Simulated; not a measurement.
Relaxing TiTe$_{16}$W$_{7}$

All numbers below come from DFT PBE+D3(BJ), scalar-relativistic, plane waves, PAW. Run with 420 eV cutoff, 3×3×2 k-mesh, shifted by half a step, Gaussian smearing of 0.01 eV, collinear spin.

What was changed: Ti on a W site (Wyckoff letter c), charge +0, atoms relaxed at the host's cell.

Spin-orbit coupling is left out, which matters for the bands and energies of heavy elements. The starting moments were lost, and the run ended without a moment.

In a supercell of 24 atoms the defect feels its periodic images.

Command:

```bash
dft run input.yaml --threads 4 --pin off --max-ram 10240MiB --backend cpu --events-out ev --progress --plain --runs-dir out
```

Input:

```yaml
crystal:
  lattice:
    - [3.4998984052, -6.062001859, 0.0]
    - [3.4998984051, 6.062001859, 0.0]
    - [0.0, 0.0, 13.7428122777]
  atoms:
    - { symbol: Te, position: [0.3333333333, 0.1666666667, 0.8828370352] }
    - { symbol: Te, position: [0.8333333333, 0.1666666667, 0.8828370352] }
    - { symbol: Te, position: [0.3333333333, 0.6666666667, 0.8828370352] }
    - { symbol: Te, position: [0.8333333333, 0.6666666667, 0.8828370352] }
    - { symbol: Te, position: [0.6675174456, 0.3295168627, 0.1124602806] }
    - { symbol: Te, position: [0.1755074988, 0.3298244, 0.1186346875] }
    - { symbol: Te, position: [0.6666666667, 0.8333333333, 0.1171629648] }
    - { symbol: Te, position: [0.1780827337, 0.849886331, 0.1123169659] }
    - { symbol: Te, position: [0.6751686233, 0.3261239898, 0.3855849773] }
    - { symbol: Te, position: [0.1560779595, 0.3334622849, 0.3837492766] }
    - { symbol: Te, position: [0.6666666667, 0.8333333333, 0.3828370352] }
    - { symbol: Te, position: [0.1548272872, 0.8316871325, 0.3824381726] }
    - { symbol: Te, position: [0.3333333333, 0.1666666667, 0.6171629648] }
    - { symbol: Te, position: [0.8333333333, 0.1666666667, 0.6171629648] }
    - { symbol: Te, position: [0.3333333333, 0.6666666667, 0.6171629648] }
    - { symbol: Te, position: [0.8333333333, 0.6666666667, 0.6171629648] }
    - { symbol: Ti, position: [0.3259224705, 0.1492821237, 0.2466232088], spin: 2.0 }
    - { symbol: W, position: [0.8333333333, 0.1666666667, 0.25] }
    - { symbol: W, position: [0.3333333333, 0.6666666667, 0.25] }
    - { symbol: W, position: [0.8333333333, 0.6666666667, 0.25] }
    - { symbol: W, position: [0.6666666667, 0.3333333333, 0.75] }
    - { symbol: W, position: [0.1666666667, 0.3333333333, 0.75] }
    - { symbol: W, position: [0.6666666667, 0.8333333333, 0.75] }
    - { symbol: W, position: [0.1666666667, 0.8333333333, 0.75] }
  host:
    lattice:
      - [3.4998984051, 0.0, 0.0]
      - [-1.7499492026, 3.0310009295, 0.0]
      - [0.0, 0.0, 13.7428122777]
    atoms:
      - { symbol: Te, position: [0.3333333333, 0.6666666667, 0.8828370352] }
      - { symbol: Te, position: [0.6666666667, 0.3333333333, 0.1171629648] }
      - { symbol: Te, position: [0.6666666667, 0.3333333333, 0.3828370352] }
      - { symbol: Te, position: [0.3333333333, 0.6666666667, 0.6171629648] }
      - { symbol: W, position: [0.3333333333, 0.6666666667, 0.25] }
      - { symbol: W, position: [0.6666666667, 0.3333333333, 0.75] }
basis:
  ecutwfc: 420
  xc_grid: 2
kpoints:
  mp_grid: { grid: [3, 3, 2], shift: [0.0, 0.0, 0.5] }
hamiltonian:
  xc: pbe
  dispersion: d3bj
scf:
  occupations: { method: gaussian, width: 0.01 }
output:
  forces: true
  stress: false
  eigenvalues: true
  populations: true
  charged_corrections:
    defect_position: [0.33333333, 0.16666667, 0.25]
    epsilon: [[20.411, 0.0, 0.0], [0.0, 20.411, 0.0], [0.0, 0.0, 11.9836]]
  write_density: true
  write_potential: true
  elf: true
  volumetric_format: npy
magnetization:
  spin_polarized: true
relax:
  adjacent_minimum: "off"
  f_tol: 0.025
  max_steps: 45
```

F is the free energy.

Steps:

```
step F − F(1) (eV) largest force component (eV/Å)
   1         0.0000                           1.227
   2        -0.0709                           1.007
   3        -0.3122                           0.127
   4        -0.3127                           0.121
   5        -0.3109                           0.113
   6        -0.3203                           0.040
   7        -0.3242                           0.134
   8        -0.3539                           0.497
   9        -0.3690                           0.420
  10        -0.3213                           0.576
  11        -0.4056                           0.092
  12        -0.4074                           0.048
  13        -0.4086                           0.003
```

Relaxed structure:

```cif
data_structure
_symmetry_space_group_name_H-M 'P 1'
_symmetry_Int_Tables_number 1
_cell_length_a 6.9998
_cell_length_b 6.9998
_cell_length_c 13.7428
_cell_angle_alpha 90.000
_cell_angle_beta 90.000
_cell_angle_gamma 120.000
_cell_volume 583.15
loop_
_atom_site_label
_atom_site_type_symbol
_atom_site_fract_x
_atom_site_fract_y
_atom_site_fract_z
_atom_site_occupancy
Te1 Te 0.33331 0.16585 0.88071 1
Te2 Te 0.83292 0.16506 0.88307 1
Te3 Te 0.33402 0.66620 0.88311 1
Te4 Te 0.83293 0.66618 0.88311 1
Te5 Te 0.66408 0.33145 0.11188 1
Te6 Te 0.16798 0.33147 0.11188 1
Te7 Te 0.66666 0.83272 0.12892 1
Te8 Te 0.16802 0.83544 0.11184 1
Te9 Te 0.66410 0.33146 0.38756 1
Te10 Te 0.16797 0.33147 0.38756 1
Te11 Te 0.66666 0.83271 0.37051 1
Te12 Te 0.16802 0.83543 0.38760 1
Te13 Te 0.33330 0.16585 0.61849 1
Te14 Te 0.83292 0.16506 0.61611 1
Te15 Te 0.33401 0.66620 0.61608 1
Te16 Te 0.83294 0.66618 0.61608 1
Ti1 Ti 0.33336 0.16613 0.24974 1
W1 W 0.85006 0.19951 0.24972 1
W2 W 0.29982 0.64940 0.24973 1
W3 W 0.85017 0.64938 0.24973 1
W4 W 0.67001 0.33420 0.74959 1
W5 W 0.16497 0.33422 0.74960 1
W6 W 0.66660 0.83242 0.74959 1
W7 W 0.16493 0.82913 0.74960 1
```

The run converged. The run took 30 min on 4 threads of AMD EPYC 7R43 64-Core Processor (Zen 3), with other jobs on the host, peak memory 3.6 GiB.